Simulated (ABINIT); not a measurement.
# Li3Au (Fm-3m) in ABINIT: single point with LDA

Aim: the single point of Li3Au with LDA.

Program: ABINIT 10.8.3 (patched build). These are calculated values, not measurements. Logs are shortened: lines on timing, memory, paths and dates and some standing lists are left out, and cuts for length are marked. The log counts tension as positive stress, the text compression.

## (1) The cell of the first run

It takes space group Fm-3m (No. 225, cubic). Conventional cell: a = 6.129 Å, b = 6.129 Å, c = 6.129 Å, α = 90.00°, β = 90.00°, γ = 90.00°. Au (site symmetry m-3m) is surrounded by 8 Li at 2.65 Å. Around Li (site symmetry m-3m) lie 8 Li at 2.65 Å. Li (site symmetry -43m) has 4 Au at 2.65 Å and 4 Li at 2.65 Å as nearest neighbours.

## (2) Single point, LDA, spin-orbit coupling, no magnetisation (cell squeezed)

Input file run.abi:

```
# Pseudopotentials
pp_dirpath "./"
pseudos "Au.hgh, Li.hgh"

# Structure
acell 8.1901441166 8.1901441166 8.1901441166
rprim
     0.0000000000     0.7071067812     0.7071067812
     0.7071067812     0.0000000000     0.7071067812
     0.7071067812     0.7071067812     0.0000000000
ntypat 2
znucl 79 3
natom 4
typat 1 2 2 2
xcart
     0.0000000000     0.0000000000     0.0000000000
     5.7913064438     5.7913064438     5.7913064438
     8.6869596657     8.6869596657     8.6869596657
     2.8956532219     2.8956532219     2.8956532219
chkprim 0
chksymtnons 0
tolsym 1.0e-6

# Plane-wave basis
ecut 14.0

# k points
kptopt 1
ngkpt 5 5 5
nshiftk 1
shiftk 0.0 0.0 0.0

# Exchange and correlation
ixc 7

# Bands and occupations
nband 12
occopt 3
tsmear 0.05 eV

# Spin
nspinor 2
nspden 1
so_psp 2*1

# SCF cycle
nstep 100
tolvrs 1.0e-10

# Output
iomode 3
prtwf 0
prtden 0
prteig 0
prtebands 0
enunit 2
```

Potentials or basis: HGH LDA.

Run with:

```
> abinit run.abi > log 2>&1
```

run.abo:

```text
.Version 10.8.3 of ABINIT
 Symmetries : space group Fm -3 m (#225); Bravais cF (face-center cubic)
================================================================================
 Values of the parameters that define the memory need of the present run
     intxc =       0    ionmov =       0      iscf =       7    lmnmax =       9
     lnmax =       9     mgfft =      30  mpssoang =       3    mqgrid =    3001
     natom =       4  nloc_mem =       1    nspden =       1   nspinor =       2
    nsppol =       1      nsym =      48    n1xccc =       0    ntypat =       2
    occopt =       3   xclevel =       1
       mpw =         990          nfft =       27000          nkpt =          10
================================================================================
================================================================================

--------------------------------------------------------------------------------
------------- Echo of variables that govern the present computation ------------
--------------------------------------------------------------------------------
 -outvars: echo values of preprocessed input variables --------
            acell      8.1901441166E+00  8.1901441166E+00  8.1901441166E+00 Bohr
              amu      1.96966540E+02  6.94100000E+00
          chkprim           0
      chksymtnons           0
             ecut      1.40000000E+01 Hartree
           enunit           2
              ixc           7
         kptrlatt        5    0    0      0    5    0      0    0    5
          kptrlen      4.09507206E+01
            natom           4
            nband          12
            ngfft          30      30      30
             nkpt          10
          nspinor           2
            nstep         100
             nsym          48
           ntypat           2
           occopt           3
           prtden           0
        prtebands           0
           prteig           0
            prtwf           0
            rprim      0.0000000000E+00  7.0710678120E-01  7.0710678120E-01
                       7.0710678120E-01  0.0000000000E+00  7.0710678120E-01
                       7.0710678120E-01  7.0710678120E-01  0.0000000000E+00
          spgroup         225
           tolsym      1.00000000E-06
           tolvrs      1.00000000E-10
           tsmear      1.83746611E-03 Hartree
            typat      1  2  2  2
           xangst      0.0000000000E+00  0.0000000000E+00  0.0000000000E+00
                       3.0646273894E+00  3.0646273894E+00  3.0646273894E+00
                       4.5969410840E+00  4.5969410840E+00  4.5969410840E+00
                       1.5323136947E+00  1.5323136947E+00  1.5323136947E+00
            xcart      0.0000000000E+00  0.0000000000E+00  0.0000000000E+00
                       5.7913064439E+00  5.7913064439E+00  5.7913064439E+00
                       8.6869596658E+00  8.6869596658E+00  8.6869596658E+00
                       2.8956532219E+00  2.8956532219E+00  2.8956532219E+00
             xred      0.0000000000E+00  0.0000000000E+00  0.0000000000E+00
                       5.0000000000E-01  5.0000000000E-01  5.0000000000E-01
                       7.5000000000E-01  7.5000000000E-01  7.5000000000E-01
                       2.5000000000E-01  2.5000000000E-01  2.5000000000E-01
            znucl       79.00000    3.00000

================================================================================

 chkinp: Checking input parameters for consistency.

================================================================================
== DATASET  1 ==================================================================

--- !DatasetInfo
iteration_state: {dtset: 1, }
dimensions: {natom: 4, nkpt: 10, mband: 12, nsppol: 1, nspinor: 2, nspden: 1, mpw: 990, }
cutoff_energies: {ecut:  14.0, pawecutdg:  -1.0, }
electrons: {nelect:   4.00000000E+00, charge:   0.00000000E+00, occopt:   3.00000000E+00, tsmear:   1.83746611E-03, }
meta: {optdriver: 0, ionmov: 0, optcell: 0, iscf: 7, paral_kgb: 0, }
...

 Exchange-correlation functional for the present dataset will be:
  LDA: Perdew-Wang 92 LSD fit to Ceperley-Alder data - ixc=7
  J.P.Perdew and Y.Wang, PRB 45, 13244 (1992)

 Real(R)+Recip(G) space primitive vectors, cartesian coordinates (Bohr,Bohr^-1):
 R(1)=  0.0000000  5.7913064  5.7913064  G(1)= -0.0863363  0.0863363  0.0863363
[... 59 lines left out ...]
lattice_vectors:
- [  0.0000000,   5.7913064,   5.7913064, ]
- [  5.7913064,   0.0000000,   5.7913064, ]
- [  5.7913064,   5.7913064,   0.0000000, ]
lattice_lengths: [   8.19014,    8.19014,    8.19014, ]
lattice_angles: [ 60.000,  60.000,  60.000, ] # degrees, (23, 13, 12)
lattice_volume:   3.8847192E+02
convergence: {deltae: -3.730E-14, res2:  3.842E-13, residm:  6.952E-08, diffor: null, }
etotal    :  -1.43595624E+00
entropy   :   0.00000000E+00
fermie    :   8.87493659E-02
cartesian_stress_tensor: # hartree/bohr^3
- [  4.39195700E-04,   0.00000000E+00,   0.00000000E+00, ]
- [  0.00000000E+00,   4.39195700E-04,   0.00000000E+00, ]
- [  0.00000000E+00,   0.00000000E+00,   4.39195700E-04, ]
pressure_GPa:  -1.2922E+01
xred      :
- [  0.0000E+00,   0.0000E+00,   0.0000E+00, Au]
- [  5.0000E-01,   5.0000E-01,   5.0000E-01, Li]
- [  7.5000E-01,   7.5000E-01,   7.5000E-01, Li]
- [  2.5000E-01,   2.5000E-01,   2.5000E-01, Li]
cartesian_forces: # hartree/bohr
- [ -0.00000000E+00,  -0.00000000E+00,  -0.00000000E+00, ]
- [ -0.00000000E+00,  -0.00000000E+00,  -0.00000000E+00, ]
- [ -0.00000000E+00,  -0.00000000E+00,  -0.00000000E+00, ]
- [ -0.00000000E+00,  -0.00000000E+00,  -0.00000000E+00, ]
force_length_stats: {min:   0.00000000E+00, max:   0.00000000E+00, mean:   0.00000000E+00, }
...

 Integrated electronic density in atomic spheres:
 ------------------------------------------------
 Atom  Sphere_radius  Integrated_density
    1        2.00000          0.35072514
    2        2.00000          0.21807511
    3        2.00000          0.26722748
    4        2.00000          0.26722748
================================================================================

 ----iterations are completed or convergence reached----

 Mean square residual over all n,k,spin=   89.056E-11; max=  69.519E-09
 reduced coordinates (array xred) for    4 atoms
       0.000000000000      0.000000000000      0.000000000000
       0.500000000000      0.500000000000      0.500000000000
       0.750000000000      0.750000000000      0.750000000000
       0.250000000000      0.250000000000      0.250000000000
 rms dE/dt=  0.0000E+00; max dE/dt=  0.0000E+00; dE/dt below (all hartree)
    1       0.000000000000      0.000000000000      0.000000000000
    2       0.000000000000      0.000000000000      0.000000000000
    3       0.000000000000      0.000000000000      0.000000000000
    4       0.000000000000      0.000000000000      0.000000000000

 cartesian coordinates (angstrom) at end:
    1      0.00000000000000     0.00000000000000     0.00000000000000
    2      3.06462738936370     3.06462738936370     3.06462738936370
    3      4.59694108404555     4.59694108404555     4.59694108404555
    4      1.53231369468185     1.53231369468185     1.53231369468185

 cartesian forces (hartree/bohr) at end:
    1     -0.00000000000000    -0.00000000000000    -0.00000000000000
    2     -0.00000000000000    -0.00000000000000    -0.00000000000000
    3     -0.00000000000000    -0.00000000000000    -0.00000000000000
    4     -0.00000000000000    -0.00000000000000    -0.00000000000000
 frms,max,avg= 0.0000000E+00 0.0000000E+00   0.000E+00  0.000E+00  0.000E+00 h/b

 cartesian forces (eV/Angstrom) at end:
    1     -0.00000000000000    -0.00000000000000    -0.00000000000000
    2     -0.00000000000000    -0.00000000000000    -0.00000000000000
    3     -0.00000000000000    -0.00000000000000    -0.00000000000000
    4     -0.00000000000000    -0.00000000000000    -0.00000000000000
 frms,max,avg= 0.0000000E+00 0.0000000E+00   0.000E+00  0.000E+00  0.000E+00 e/A
 length scales=  8.190144116600  8.190144116600  8.190144116600 bohr
              =  4.334037617576  4.334037617576  4.334037617576 angstroms
 Fermi (or HOMO) energy (hartree) =   0.08875   Average Vxc (hartree)=  -0.25537
 Eigenvalues (hartree) for nkpt=  10  k points:
 kpt#   1, nband= 12, wtk=  0.00800, kpt=  0.0000  0.0000  0.0000 (reduced coord)
  -0.11769   -0.11769    0.26192    0.26192    0.28475    0.28475    0.28477    0.28477
   0.28477    0.28477    0.29680    0.29680
      occupation numbers for kpt#   1
   1.00000    1.00000    0.00000    0.00000    0.00000    0.00000    0.00000    0.00000
   0.00000    0.00000    0.00000    0.00000
 prteigrs : prtvol=0 or 1, do not print more k-points.

 Fermi (or HOMO) energy (eV) =   2.41499   Average Vxc (eV)=  -6.94888
 Eigenvalues (   eV  ) for nkpt=  10  k points:
 kpt#   1, nband= 12, wtk=  0.00800, kpt=  0.0000  0.0000  0.0000 (reduced coord)
  -3.20253   -3.20253    7.12731    7.12731    7.74856    7.74857    7.74909    7.74909
   7.74909    7.74909    8.07637    8.07637
 prteigrs : prtvol=0 or 1, do not print more k-points.

--- !EnergyTerms
iteration_state     : {dtset: 1, }
comment             : Components of total free energy in Hartree
kinetic             :  7.88109784458390E-01
hartree             :  1.20657728967927E-02
xc                  : -8.07821673375375E-01
Ewald energy        : -1.25679187754649E+00
psp_core            : -4.12450671877696E-01
local_psp           :  2.97355603530717E-01
non_local_psp       : -5.59408756662726E-02
internal            : -1.43547393757994E+00
'-kT*entropy'       : -4.82305602276847E-04
total_energy        : -1.43595624318221E+00
total_energy_eV     : -3.90743599655590E+01
band_energy         :  2.60384885853654E-03
...

 Cartesian components of stress tensor (hartree/bohr^3)
  sigma(1 1)=  4.39195700E-04  sigma(3 2)=  0.00000000E+00
  sigma(2 2)=  4.39195700E-04  sigma(3 1)=  0.00000000E+00
  sigma(3 3)=  4.39195700E-04  sigma(2 1)=  0.00000000E+00

-Cartesian components of stress tensor (GPa)         [Pressure= -1.2922E+01 GPa]
- sigma(1 1)=  1.29215836E+01  sigma(3 2)=  0.00000000E+00
- sigma(2 2)=  1.29215836E+01  sigma(3 1)=  0.00000000E+00
- sigma(3 3)=  1.29215836E+01  sigma(2 1)=  0.00000000E+00

== END DATASET(S) ==============================================================
================================================================================

 -outvars: echo values of variables after computation  --------
            acell      8.1901441166E+00  8.1901441166E+00  8.1901441166E+00 Bohr
           etotal     -1.4359562432E+00
            fcart     -0.0000000000E+00 -0.0000000000E+00 -0.0000000000E+00
                      -0.0000000000E+00 -0.0000000000E+00 -0.0000000000E+00
                      -0.0000000000E+00 -0.0000000000E+00 -0.0000000000E+00
                      -0.0000000000E+00 -0.0000000000E+00 -0.0000000000E+00
            rprim      0.0000000000E+00  7.0710678120E-01  7.0710678120E-01
                       7.0710678120E-01  0.0000000000E+00  7.0710678120E-01
                       7.0710678120E-01  7.0710678120E-01  0.0000000000E+00
           strten      4.3919569982E-04  4.3919569982E-04  4.3919569982E-04
                       0.0000000000E+00  0.0000000000E+00  0.0000000000E+00
           xangst      0.0000000000E+00  0.0000000000E+00  0.0000000000E+00
                       3.0646273894E+00  3.0646273894E+00  3.0646273894E+00
                       4.5969410840E+00  4.5969410840E+00  4.5969410840E+00
                       1.5323136947E+00  1.5323136947E+00  1.5323136947E+00
             xred      0.0000000000E+00  0.0000000000E+00  0.0000000000E+00
                       5.0000000000E-01  5.0000000000E-01  5.0000000000E-01
                       7.5000000000E-01  7.5000000000E-01  7.5000000000E-01
                       2.5000000000E-01  2.5000000000E-01  2.5000000000E-01
 Calculation completed.
```

It took 5.9 s on 1 thread of Arm Neoverse V2, shared host; peak memory 0.06 GiB.

Results:

* Free energy: -39.0744 eV
* Pressure: -12.9 GPa
* Band gap on the k mesh: none (metal or under the smearing width)
* Valence electrons inside the program's atomic spheres: Au 0.35; Li 0.22, 0.27

Levels at points of the mesh, in eV from the Fermi level:
```
           k point  band 1  band 2  band 3  band 4  band 5  band 6  band 7  band 8  band 9
(0.00, 0.00, 0.00)   -5.62   -5.62    4.71    4.71    5.33    5.33    5.33    5.33    5.33
```

Caveat: HGH potentials are hard and often keep d shells in the core, so these values are rough.
